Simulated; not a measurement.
Space group I4/mmm (No. 139). a = 3.656 Å, b = 3.656 Å, c = 8.704 Å, α = 90.00°, β = 90.00°, γ = 90.00°
```
atom site symmetry x y z
  Li    4d      -4m2  0.0000  0.5000  0.2500
   C    2a     4/mmm  0.0000  0.0000  0.0000
   N    4e       4mm  0.0000  0.0000  0.1411
```

Equation of state of this Li₂CN₂ structure (not necessarily the ground state), with shape and atoms relaxed at each volume where symmetry leaves them free. Computed with an electronic-structure code, DFT r2SCAN, scalar-relativistic, plane waves, PAW.

Plane waves to 500 eV, a k mesh through Γ of 10×10×10 on the computed 5-atom cell and Gaussian smearing (0.02 eV); no spin polarisation.

```csv
V (Å³/atom),E − E(largest V) (meV/atom),P (GPa),gap on mesh (eV)
10.938,1.21,3.36,4.15
11.287,-4.10,1.58,4.10
11.636,-5.76,0.00,4.06
11.985,-4.24,-1.35,4.02
12.334,0.00,-2.51,3.98
```

**Question.** Fit a third-order Birch–Murnaghan equation to E(V).

**Answer.** V0 = 11.64 Å³/atom, B0 = 48 GPa, B0' = 3.8.

Wall times with 5 atoms in the input, where recorded: r2SCAN fixed-volume relaxation (4 runs), 29 to 33 s each; r2SCAN cell relaxation, 43 s. They ran on one thread (processor not recorded). The times give a sense of scale, and aren't a controlled comparison. The program was a development build.
